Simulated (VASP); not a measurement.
# Zr2Cu (I4/mmm) in VASP: single point with PBE

Aim: the single point of Zr2Cu with PBE.

Program: VASP 6.6.1. These are calculated values, not measurements. Logs are shortened: lines on timing, memory, paths and dates and some standing lists are left out, and cuts for length are marked.

## Step 1: The crystal as given

The structure is tetragonal, space group I4/mmm (No. 139). Conventional cell: a = 3.220 Å, b = 3.220 Å, c = 11.183 Å, α = 90.00°, β = 90.00°, γ = 90.00°. Around Zr (site symmetry 4mm) lie 4 Cu at 2.90 Å and 8 Zr at 3.04 to 3.22 Å. Cu (site symmetry 4/mmm) has 8 Zr at 2.90 Å and 4 Cu at 3.22 Å as nearest neighbours.

## Step 2: Single point, PBE

Contents of INCAR:

```
SYSTEM = Zr2Cu
  PREC = Accurate
  ENCUT = 520
  EDIFF = 1E-7
  ISMEAR = 0
  SIGMA = 0.1
  LREAL = .FALSE.
  LASPH = .TRUE.
  NELM = 100
  ALGO = Normal
  ISIF = 2
  LWAVE = .FALSE.
  LCHARG = .FALSE.
  GGA = PE
  NBANDS = 24
```

Contents of KPOINTS:

```
regular mesh
0
G
  8 8 8
  0 0 0
```

Contents of POSCAR:

```
Zr2Cu
1.0
   -1.6102000000      1.6102000000      5.5916000000
    1.6102000000     -1.6102000000      5.5916000000
    1.6102000000      1.6102000000     -5.5916000000
Zr Cu
2 1
Direct
    0.3400000000      0.3400000000      0.0000000000
    0.6600000000      0.6600000000      0.0000000000
    0.0000000000      0.0000000000      0.0000000000
```

Potentials or basis: VASP PAW PBE potentials, release 64 (Zr_sv, Cu).

On the command line:

```bash
$ cat potpaw_PBE.64/Zr_sv/POTCAR potpaw_PBE.64/Cu/POTCAR > POTCAR
$ mpirun -np 1 vasp_std > vasp.out
```

OUTCAR:

```text
SYSTEM = Zr2Cu
   PREC = Accurate
   ENCUT = 520
   EDIFF = 1E-7
   ISMEAR = 0
   LREAL = .FALSE.
   LASPH = .TRUE.
   NELM = 100
   ISIF = 2
   GGA = PE

 ion  position               nearest neighbor table
   1  0.340  0.340  0.000-   3 2.90   3 2.90   3 2.90   3 2.90   2 3.04   2 3.04   2 3.04   2 3.04
                             2 3.58
   2  0.660  0.660  0.000-   3 2.90   3 2.90   3 2.90   3 2.90   1 3.04   1 3.04   1 3.04   1 3.04
                             1 3.58
   3  0.000  0.000  0.000-   2 2.90   2 2.90   1 2.90   1 2.90   2 2.90   2 2.90   1 2.90   1 2.90

  LATTYP: Found a body centered tetragonal cell.
 ALAT       =     3.2204000000
 C/A-ratio  =     3.4726120979

  Lattice vectors:

 A1 = (  -1.6102000000,   1.6102000000,   5.5916000000)
 A2 = (   1.6102000000,  -1.6102000000,   5.5916000000)
 A3 = (   1.6102000000,   1.6102000000,  -5.5916000000)

Analysis of symmetry for initial positions (statically):
=====================================================================
 Subroutine PRICEL returns:
 Original cell was already a primitive cell.

 Routine SETGRP: Setting up the symmetry group for a
 body centered tetragonal supercell.

 Subroutine GETGRP returns: Found 16 space group operations
 (whereof 16 operations were pure point group operations)
 out of a pool of 16 trial point group operations.

The static configuration has the point symmetry D_4h.

Analysis of symmetry for dynamics (positions and initial velocities):
=====================================================================
 Subroutine PRICEL returns:
 Original cell was already a primitive cell.

 Routine SETGRP: Setting up the symmetry group for a
 body centered tetragonal supercell.

 Subroutine GETGRP returns: Found 16 space group operations
 (whereof 16 operations were pure point group operations)
 out of a pool of 16 trial point group operations.

The dynamic configuration has the point symmetry D_4h.

 Subroutine INISYM returns: Found 16 space group operations
 (whereof 16 operations are pure point group operations),
 and found     1 'primitive' translations

----------------------------------------------------------------------------------------

                                     Primitive cell

  volume of cell :      57.9904

  direct lattice vectors                    reciprocal lattice vectors
    -1.610200000  1.610200000  5.591600000     0.000000000  0.310520432  0.089419844
     1.610200000 -1.610200000  5.591600000     0.310520432  0.000000000  0.089419844
     1.610200000  1.610200000 -5.591600000     0.310520432  0.310520432  0.000000000

  length of vectors
     6.037505995  6.037505995  6.037505995     0.323139053  0.323139053  0.439142207

  position of ions in fractional coordinates (direct lattice)
     0.340000000  0.340000000  0.000000000
     0.660000000  0.660000000  0.000000000
     0.000000000  0.000000000  0.000000000

  ion indices of the primitive-cell ions
   primitive index   ion index
                 1           1
                 2           2
                 3           3

----------------------------------------------------------------------------------------

 KPOINTS: regular mesh

Automatic generation of k-mesh.
 Grid dimensions read from file:
 generate k-points for:    8    8    8

 Generating k-lattice:

  Cartesian coordinates                     Fractional coordinates (reciprocal lattice)
     0.000000000  0.038815054  0.011177481     0.125000000  0.000000000 -0.000000000
     0.038815054  0.000000000  0.011177481     0.000000000  0.125000000 -0.000000000
     0.038815054  0.038815054  0.000000000     0.000000000  0.000000000  0.125000000

  Length of vectors
     0.040392382  0.040392382  0.054892776

  Shift w.r.t. Gamma in fractional coordinates (k-lattice)
     0.000000000  0.000000000  0.000000000

 Subroutine IBZKPT returns following result:
 ===========================================

 Found     59 irreducible k-points:

 Following reciprocal coordinates:
            Coordinates               Weight
  0.000000  0.000000  0.000000      1.000000
  0.125000 -0.000000  0.000000      8.000000
  0.250000 -0.000000  0.000000      8.000000
  0.375000  0.000000  0.000000      8.000000
  0.500000 -0.000000  0.000000      4.000000
  0.125000  0.125000  0.000000      8.000000
[... 16 lines left out ...]
  0.250000  0.125000  0.125000     16.000000
  0.375000  0.125000  0.125000      8.000000
 [... further k-points ...]
   k-points           NKPTS =     59   k-points in BZ     NKDIM =     59   number of bands    NBANDS=     24
   number of dos      NEDOS =    301   number of ions     NIONS =      3
   total plane-waves  NPLWV = 110592
   dimension x,y,z NGX =    48 NGY =   48 NGZ =   48
   dimension x,y,z NGXF=    96 NGYF=   96 NGZF=   96
   ions per type =               2   1
   NGX,Y,Z   is equivalent  to a cutoff of  13.22, 13.22, 13.22 a.u.
   NGXF,Y,Z  is equivalent  to a cutoff of  26.43, 26.43, 26.43 a.u.
 SYSTEM =  Zr2Cu
   PREC   = accura    normal or accurate (medium, high low for compatibility)
   ISTART =      0    job   : 0-new  1-cont  2-samecut
   ICHARG =      2    charge: 1-file 2-atom 10-const
   ISPIN  =      1    spin polarized calculation?
   LNONCOLLINEAR =      F non collinear calculations
   LSORBIT =      F    spin-orbit coupling
   LASPH  =      T    aspherical Exc in radial PAW
   ENCUT  =  520.0 eV  38.22 Ry    6.18 a.u.  11.23 11.23 11.23*2*pi/ulx,y,z
   NELM   =    100;   NELMIN=  2; NELMDL= -5     # of ELM steps
   EDIFF  = 0.1E-06   stopping-criterion for ELM
   LREAL  =      F    real-space projection
   EDIFFG = 0.1E-05   stopping-criterion for IOM
   NSW    =      0    number of steps for IOM
   IBRION =     -1    ionic relax: 0-MD 1-quasi-New 2-CG
   NFREE  =      0    steps in history (QN), initial steepest desc. (CG)
   ISIF   =      2    stress and relaxation
   ISYM   =      2    0-nonsym 1-usesym 2-fastsym
   POTIM  = 0.5000    time-step for ionic-motion
   TEBEG  =    0.0;   TEEND  =   0.0 temperature during run
   PSTRESS=    0.0 pullay stress
   NELECT =      35.0000    total number of electrons
   NUPDOWN=      -1.0000    fix difference up-down
   EMIN   =  10.00;   EMAX   =-10.00  energy-range for DOS
   EFERMI =   0.00;   METHOD = LEGACY
   ISMEAR =     0;   SIGMA  =   0.10  broadening in eV -4-tet -1-fermi 0-gaus
   EFERMI_NEDOS =   21; number of points for ismear=-14 and -15
   IALGO  =     38    algorithm
   IMIX   =      4    mixing-type and parameters
     AMIX     =   0.40;   BMIX     =  1.00
     AMIX_MAG =   1.60;   BMIX_MAG =  1.00
  volume/ion in A,a.u.               =      19.33       130.45
  Fermi-wavevector in a.u.,A,eV,Ry     =   1.383499  2.614435 26.042507  1.914070
  Thomas-Fermi vector in A             =   2.508091
   LORBIT       =      0    0 simple, 1 ext, 2 COOP (PROOUT), +10 PAW based schemes
   GGA     = PE    functional components
   LHFCALC =     F    Hartree Fock is set to
   AEXX    =    0.0000 exact exchange contribution
   IVDW    =     0    specifies the selected vdW correction
   LEPSILON=     F    determine dielectric tensor
   LRPA    =     F    only Hartree local field effects (RPA)
 non-spin polarized calculation
 Gauss-broadening in eV      SIGMA  =   0.10
  energy-cutoff  :      520.00
  volume of cell :       57.99
 maximum number of plane-waves:      1588
 NGX is ok and might be reduce to    48
   NGX = 23   NGY = 23   NGZ = 23

 number of electron      35.0000007 magnetization

 Free energy of the ion-electron system (eV)
  ---------------------------------------------------
  ext. energy  EPLUGINS =         0.00000000
  ---------------------------------------------------
  free energy    TOTEN  =       -21.13392711 eV

  energy without entropy =      -21.12582818  energy(sigma->0) =      -21.12987765

 E-fermi :   8.8425     XC(G=0): -11.4489

 val. band max:        8.8304926434   @ k =   0.3750   0.1250   0.0000
 cond. band min:       8.8466935923   @ k =   0.5000   0.5000   0.2500
 fundamental gap:      0.0162009489
 Fermi energy:         8.8425397899

 k-point     1 :       0.0000    0.0000    0.0000
  band No.  band energies     occupation
      1     -40.0442      2.00000
      2     -39.8669      2.00000
      3     -18.3669      2.00000
      4     -17.9130      2.00000
      5     -17.9130      2.00000
      6     -17.6725      2.00000
[... 16 lines left out ...]
     23      11.7040      0.00000
     24      12.0607      0.00000

 k-point     2 :       0.1250   -0.0000    0.0000
  band No.  band energies     occupation
      1     -40.0310      2.00000
      2     -39.8670      2.00000
      3     -18.3535      2.00000
      4     -18.0204      2.00000
      5     -17.8948      2.00000
      6     -17.6729      2.00000
[... 16 lines left out ...]
     23      12.5744      0.00000
     24      12.6723      0.00000

 k-point     3 :       0.2500   -0.0000    0.0000
  band No.  band energies     occupation
      1     -39.9962      2.00000
      2     -39.8702      2.00000
      3     -18.3468      2.00000
      4     -18.2226      2.00000
      5     -17.8456      2.00000
      6     -17.8013      2.00000
[... 16 lines left out ...]
     23      12.8316      0.00000
     24      13.0418      0.00000
[... 514 lines left out ...]
 k-point    23 :       0.2500    0.1250    0.1250
  band No.  band energies     occupation
      1     -39.9199      2.00000
      2     -39.8705      2.00000
      3     -18.3652      2.00000
      4     -18.3325      2.00000
      5     -18.0387      2.00000
      6     -17.9027      2.00000
[... 16 lines left out ...]
     23      12.1889      0.00000
     24      13.1991      0.00000

 k-point    24 :       0.3750    0.1250    0.1250
  band No.  band energies     occupation
      1     -39.8916      2.00000
      2     -39.8858      2.00000
      3     -18.4045      2.00000
      4     -18.3995      2.00000
      5     -17.9729      2.00000
      6     -17.9331      2.00000
[... 16 lines left out ...]
     23      12.7008      0.00000
     24      14.4776      0.00000

 [... further k-points ...]

------------------------ aborting loop because EDIFF is reached ----------------------------------------

  FORCE on cell =-STRESS in cart. coord.  units (eV):
  Direction    XX          YY          ZZ          XY          YZ          ZX
  --------------------------------------------------------------------------------------
  -------------------------------------------------------------------------------------
  Total        0.6244602      0.6244602      0.8255880      0.0000000      0.0000000      0.0000000
  in kB       17.2528005     17.2528005     22.8096284      0.0000000      0.0000000      0.0000000
  external PRESSURE =      19.1050765 kB  Pullay stress =       0.0000000 kB

 VOLUME and BASIS-vectors are now :
 -----------------------------------------------------------------------------
  energy-cutoff  :      520.00
  volume of cell :       57.99
      direct lattice vectors                 reciprocal lattice vectors
    -1.610200000  1.610200000  5.591600000     0.000000000  0.310520432  0.089419844
     1.610200000 -1.610200000  5.591600000     0.310520432  0.000000000  0.089419844
     1.610200000  1.610200000 -5.591600000     0.310520432  0.310520432  0.000000000

 POSITION                                       TOTAL-FORCE (eV/Angst)
 -----------------------------------------------------------------------------------
      0.00000      0.00000      3.80229         0.000000      0.000000      0.950176
      0.00000      0.00000      7.38091        -0.000000     -0.000000     -0.950176
      0.00000      0.00000      0.00000         0.000000      0.000000      0.000000
 -----------------------------------------------------------------------------------
    total drift:                                0.000000      0.000000     -0.000000

  FREE ENERGIE OF THE ION-ELECTRON SYSTEM (eV)
  ---------------------------------------------------
  free  energy   TOTEN  =       -21.1339271115 eV

  energy  without entropy=      -21.1258281799  energy(sigma->0) =      -21.12987765
```

It took 3.9 min on 1 thread of Intel Xeon Platinum 8488C (Sapphire Rapids), shared host; peak memory 0.35 GiB.

Results:

```
Free energy            : -21.1339 eV
Pressure               : 1.9 GPa
Largest force          : 0.950 eV/Å
Band gap on the k mesh : none (metal or under the smearing width)
```

Forces on the atoms (eV/Å):
```
Zr   0.000  0.000  0.950
Zr   0.000  0.000 -0.950
Cu   0.000  0.000  0.000
```

Stress tensor (GPa, compression positive):
```
1.73 0.00 0.00
0.00 1.73 0.00
0.00 0.00 2.28
```

Levels at points of the mesh, in eV from the Fermi level:
| k point | band 15 | band 16 | band 17 | band 18 | band 19 | band 20 |
| --- | --- | --- | --- | --- | --- | --- |
| (0.00, 0.00, 0.00) | -2.95 | -2.02 | -0.52 | 0.45 | 1.69 | 1.69 |
| (0.50, 0.00, 0.00) | -2.26 | -1.26 | -0.78 | 0.65 | 0.78 | 0.82 |
| (0.50, 0.50, 0.00) | -2.27 | -2.02 | -0.93 | -0.88 | 1.62 | 1.74 |
| (0.50, 0.50, 0.50) | -2.95 | -1.68 | -1.11 | 0.29 | 0.98 | 0.98 |
